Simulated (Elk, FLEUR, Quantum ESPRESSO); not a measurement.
Equation of state of CdTe under LDA

```
Te Cd
1.0
     0.00000    3.20500    3.20500
     3.20500    0.00000    3.20500
     3.20500    3.20500    0.00000
Te Cd
1 1
Direct
  0.75000 0.75000 0.75000
  0.00000 0.00000 0.00000
```

The cell was scaled at fixed shape and fractions and run with Quantum ESPRESSO, GBRV 1.5 LDA, cutoff 612 eV; LDA, k mesh 7 × 7 × 7 on the cell of 2 atoms, fermi-dirac occupations of 0.05 eV, no spin polarisation, no spin-orbit coupling. Energies are those that the program minimises, any entropy of the smearing included.

```tsv
V (Å³/atom)	energy over the lowest row (meV/atom)
30.9465	24.221
31.6050	11.327
32.2634	3.463
32.9218	0.000
33.5803	?
34.2387	4.549
34.8972	11.765
```

Problem. Fit the third-order Birch-Murnaghan form, give V0, B0 and B′, and predict the energy left open.

Solution. With y = (V0/V)^(2/3), E = E0 + (9 V0 B0/16) [(y - 1)³ B′ + (y - 1)² (6 - 4y)]. Least squares through the rows shown give V0 = 33.1588 Å³/atom, E0 = -0.251 meV, B0 = 46.56 GPa (1 eV/Å³ = 160.218 GPa) and B′ = 4.73, with a largest miss of 0.017 meV. At V = 33.5803 the form with these constants gives 0.509 meV; the run gave 0.520 meV an atom. Other set-ups at this level, from all their volumes (Å³/atom, GPa): Elk, all-electron APW+lo, large basis: V0 32.922, B0 46.19; FLEUR, all-electron, FLAPW: V0 32.891, B0 46.52. Measured volume: 34.11 Å³/atom (arxiv:cond-mat/0608141), so the fit lies -2.8 % from it. Measured modulus: 42 GPa (arxiv:2306.14539), so the fit lies +10.9 % from it. The runs are for a static lattice.

Wall time of the runs with 2 atoms in the input, where recorded: LDA equation of state in Quantum ESPRESSO, 72 s on 2 MPI ranks of Arm Neoverse V2. The hosts were shared with other jobs. Quantum ESPRESSO was version 7.5.
